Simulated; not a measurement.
## Computed properties of MgPd3

```xyz
4
Lattice="3.9360 0.0000 0.0000 0.0000 3.9360 0.0000 0.0000 0.0000 3.9360" Properties=species:S:1:pos:R:3 pbc="T T T"
Mg    0.0000    0.0000    0.0000
Pd    0.0000    1.9680    1.9680
Pd    1.9680    1.9680    0.0000
Pd    1.9680    0.0000    1.9680
```

Atom numbers follow the list: Mg1, Pd2, Pd3, Pd4.

The cell is the one relaxed in the Materials Project (mp-7753), not relaxed further here; entries there can be hypothetical.

Spin polarisation is left out, and whether a magnetic state lies lower isn't shown here.

Methods: DFT, r2SCAN, all-electron LAPW, scalar-relativistic; DFT, r2SCAN, PAW with the program's default frozen-core files, scalar-relativistic.

For LAPW: a Γ-centred 10×10×10 k mesh, Fermi–Dirac smearing of 0.03 eV, basis error target 1 meV/atom, no spin polarisation. PAW takes a cutoff of 500 eV at this cell (files made with PBE, cores remade for this functional). The runs share mesh, smearing and spin set-up. Values come from LAPW unless marked.

* Löwdin charges (with 1.76 e of the cell spilling out of the atomic basis, so their sizes and signs hang on that basis): Mg1 0.53, Pd2 0.41 e
* Density of states at the Fermi level (0.2 eV bin): 3.57 states/eV per cell
* Volume per atom: 15.24 Å³

Question: Give the computed value. Band gap.

Answer: none: bands cross the Fermi level, a metal.

Question: Give the computed value. Pressure at this cell.

Answer: -0.47 GPa.

Question: Predict this quantity. Bader charges (from the PAW run).

Answer: Mg1 +1.62, Pd2 -0.54 e.

Of two timed runs behind this (inputs of 4 atoms), the shorter took 41 s of wall time and the longer 2.4 min, on one thread (processor not recorded). Launch command: `dft run input.yaml --threads 1 --pin off --max-ram 3072MiB --backend cpu --events-out ev --progress --plain --runs-dir out`. The program was a development build.
